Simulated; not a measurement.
A relaxation of cell and atoms of InS (started from an entry of an open crystallographic database) with the program, at the level LDA. It starts from the PBE minimum.

```yaml
crystal:
  lattice:
    - [4.8510203568, 0.0, 0.0]
    - [0.0, 10.7159680469, 0.0]
    - [0.0, 0.0, 4.0030555197]
  atoms:
    - { symbol: In, position: [0.1209140918, 0.1204248979, 0.0] }
    - { symbol: In, position: [0.8790859082, 0.8795751021, 0.0] }
    - { symbol: In, position: [0.6209140918, 0.3795751021, 0.5] }
    - { symbol: In, position: [0.3790859082, 0.6204248979, 0.5] }
    - { symbol: S, position: [0.9463176549, 0.3444190523, 0.0] }
    - { symbol: S, position: [0.0536823451, 0.6555809477, 0.0] }
    - { symbol: S, position: [0.4463176549, 0.1555809477, 0.5] }
    - { symbol: S, position: [0.5536823451, 0.8444190523, 0.5] }
kpoints:
  mp_grid: { grid: [6, 2, 6] }
hamiltonian:
  xc: lda
scf:
  occupations: { method: fermi_dirac, width: 0.02 }
relax:
  f_tol: 0.005
  cell: {}
```

The trajectory has 9 recorded frames, each with fractional positions and then forces in eV/Å along x, y and z. The last, and any step after a large change of cell, is solved on a basis re-selected at its cell; pressure is positive in compression.

Step 1: energy 0.0 meV/atom from step 1, largest force component 0.170 eV/Å, pressure -4.47 GPa; a = 4.851 Å, b = 10.716 Å, c = 4.003 Å, α = 90.00°, β = 90.00°, γ = 90.00°
```
In 0.1209 0.1204 0.0000     0.086   0.098   0.000
In 0.8791 0.8796 0.0000    -0.086  -0.098   0.000
In 0.6209 0.3796 0.5000     0.086  -0.098   0.000
In 0.3791 0.6204 0.5000    -0.086   0.098   0.000
S  0.9463 0.3444 0.0000    -0.170  -0.111   0.000
S  0.0537 0.6556 0.0000     0.170   0.111   0.000
S  0.4463 0.1556 0.5000    -0.170   0.111   0.000
S  0.5537 0.8444 0.5000     0.170  -0.111   0.000
```

Step 2: energy -21.4 meV/atom from step 1, largest force component 0.679 eV/Å, pressure +2.23 GPa; a = 4.643 Å, b = 10.194 Å, c = 3.856 Å, α = 90.00°, β = 90.00°, γ = 90.00°
```
In 0.1168 0.1167 0.0000     0.206   0.679   0.000
In 0.8832 0.8833 0.0000    -0.206  -0.679   0.000
In 0.6168 0.3833 0.5000     0.206  -0.679   0.000
In 0.3832 0.6167 0.5000    -0.206   0.679   0.000
S  0.9536 0.3489 0.0000     0.231  -0.110   0.000
S  0.0464 0.6511 0.0000    -0.231   0.110   0.000
S  0.4536 0.1511 0.5000     0.231   0.110   0.000
S  0.5464 0.8489 0.5000    -0.231  -0.110   0.000
```

Step 3: energy -40.0 meV/atom from step 1, largest force component 0.157 eV/Å, pressure +0.12 GPa; a = 4.567 Å, b = 10.439 Å, c = 3.861 Å, α = 90.00°, β = 90.00°, γ = 90.00°
```
In 0.1361 0.1179 0.0000    -0.122  -0.140   0.000
In 0.8639 0.8821 0.0000     0.122   0.140   0.000
In 0.6361 0.3821 0.5000    -0.122   0.140   0.000
In 0.3639 0.6179 0.5000     0.122  -0.140   0.000
S  0.9825 0.3467 0.0000     0.036   0.157   0.000
S  0.0175 0.6533 0.0000    -0.036  -0.157   0.000
S  0.4825 0.1533 0.5000     0.036  -0.157   0.000
S  0.5175 0.8467 0.5000    -0.036   0.157   0.000
```

Task: How does the relaxation go on, and where does it end?

Result:
Step 4: energy -43.1 meV/atom from step 1, largest force component 0.119 eV/Å, pressure 0.00 GPa; a = 4.499 Å, b = 10.471 Å, c = 3.881 Å, α = 90.00°, β = 90.00°, γ = 90.00°
```
In 0.1304 0.1189 0.0000    -0.119  -0.075   0.000
In 0.8696 0.8811 0.0000     0.119   0.075   0.000
In 0.6304 0.3811 0.5000    -0.119   0.075   0.000
In 0.3696 0.6189 0.5000     0.119  -0.075   0.000
S  0.9826 0.3490 0.0000     0.082  -0.006   0.000
S  0.0174 0.6510 0.0000    -0.082   0.006   0.000
S  0.4826 0.1510 0.5000     0.082   0.006   0.000
S  0.5174 0.8490 0.5000    -0.082  -0.006   0.000
```

Step 5: energy -46.0 meV/atom from step 1, largest force component 0.108 eV/Å, pressure +0.38 GPa; a = 4.321 Å, b = 10.551 Å, c = 3.898 Å, α = 90.00°, β = 90.00°, γ = 90.00°
```
In 0.1247 0.1192 0.0000    -0.108   0.026   0.000
In 0.8753 0.8808 0.0000     0.108  -0.026   0.000
In 0.6247 0.3808 0.5000    -0.108  -0.026   0.000
In 0.3753 0.6192 0.5000     0.108   0.026   0.000
S  0.9935 0.3509 0.0000     0.098  -0.097   0.000
S  0.0065 0.6491 0.0000    -0.098   0.097   0.000
S  0.4935 0.1491 0.5000     0.098   0.097   0.000
S  0.5065 0.8509 0.5000    -0.098  -0.097   0.000
```

Step 6: energy -47.2 meV/atom from step 1, largest force component 0.027 eV/Å, pressure +0.02 GPa; a = 4.273 Å, b = 10.602 Å, c = 3.912 Å, α = 90.00°, β = 90.00°, γ = 90.00°
```
In 0.1168 0.1200 0.0000    -0.001   0.027   0.000
In 0.8832 0.8800 0.0000     0.001  -0.027   0.000
In 0.6168 0.3800 0.5000    -0.001  -0.027   0.000
In 0.3832 0.6200 0.5000     0.001   0.027   0.000
S  0.9962 0.3508 0.0000     0.003  -0.027   0.000
S  0.0038 0.6492 0.0000    -0.003   0.027   0.000
S  0.4962 0.1492 0.5000     0.003   0.027   0.000
S  0.5038 0.8508 0.5000    -0.003  -0.027   0.000
```

Step 7: energy -47.2 meV/atom from step 1, largest force component 0.014 eV/Å, pressure +0.03 GPa; a = 4.250 Å, b = 10.619 Å, c = 3.924 Å, α = 90.00°, β = 90.00°, γ = 90.00°
```
In 0.1144 0.1205 0.0000    -0.008  -0.010   0.000
In 0.8856 0.8795 0.0000     0.008   0.010   0.000
In 0.6144 0.3795 0.5000    -0.008   0.010   0.000
In 0.3856 0.6205 0.5000     0.008  -0.010   0.000
S  0.9951 0.3507 0.0000     0.014  -0.008   0.000
S  0.0049 0.6493 0.0000    -0.014   0.008   0.000
S  0.4951 0.1493 0.5000     0.014   0.008   0.000
S  0.5049 0.8507 0.5000    -0.014  -0.008   0.000
```

Step 8: energy -47.2 meV/atom from step 1, largest force component 0.002 eV/Å, pressure -0.01 GPa; a = 4.251 Å, b = 10.626 Å, c = 3.919 Å, α = 90.00°, β = 90.00°, γ = 90.00°
```
In 0.1146 0.1204 0.0000     0.000  -0.001   0.000
In 0.8854 0.8796 0.0000     0.000   0.001   0.000
In 0.6146 0.3796 0.5000     0.000   0.001   0.000
In 0.3854 0.6204 0.5000     0.000  -0.001   0.000
S  0.9962 0.3506 0.0000     0.001  -0.002   0.000
S  0.0038 0.6494 0.0000    -0.001   0.002   0.000
S  0.4962 0.1494 0.5000     0.001   0.002   0.000
S  0.5038 0.8506 0.5000    -0.001  -0.002   0.000
```

Step 9: energy -46.8 meV/atom from step 1, largest force component 0.002 eV/Å, pressure -0.01 GPa; a = 4.251 Å, b = 10.626 Å, c = 3.919 Å, α = 90.00°, β = 90.00°, γ = 90.00°
```
In 0.1146 0.1204 0.0000    -0.001  -0.001   0.000
In 0.8854 0.8796 0.0000     0.001   0.001   0.000
In 0.6146 0.3796 0.5000    -0.001   0.001   0.000
In 0.3854 0.6204 0.5000     0.001  -0.001   0.000
S  0.9962 0.3506 0.0000     0.001  -0.002   0.000
S  0.0038 0.6494 0.0000    -0.001   0.002   0.000
S  0.4962 0.1494 0.5000     0.001   0.002   0.000
S  0.5038 0.8506 0.5000    -0.001  -0.002   0.000
```

The walk took 8 steps and changed the volume by -14.9 %. The last SCF, on a fresh basis, lies 46.8 meV an atom below the first. Final cell: the symmetry is Pnnm (No. 58, orthorhombic); a = 4.251 Å, b = 10.626 Å, c = 3.919 Å in the conventional setting, 22.13 Å³ an atom. Around In lie 3 S at 2.50–2.56 Å and 1 In at 2.74 Å; around S lie 3 In at 2.50–2.56 Å.

Run as `dft run input.yaml --threads 4 --pin off --max-ram 7372MiB --backend cpu --events-out ev --progress --plain --runs-dir out`.

Task: What wall time did it need on 4 threads of Intel(R) Xeon(R) Platinum 8488C (Sapphire Rapids), with other jobs on the host, and how much host memory at the peak?

Result: About 29 s, with a peak of 0.74 GiB.

The values are computed, spin-unpolarised, and not measurements.
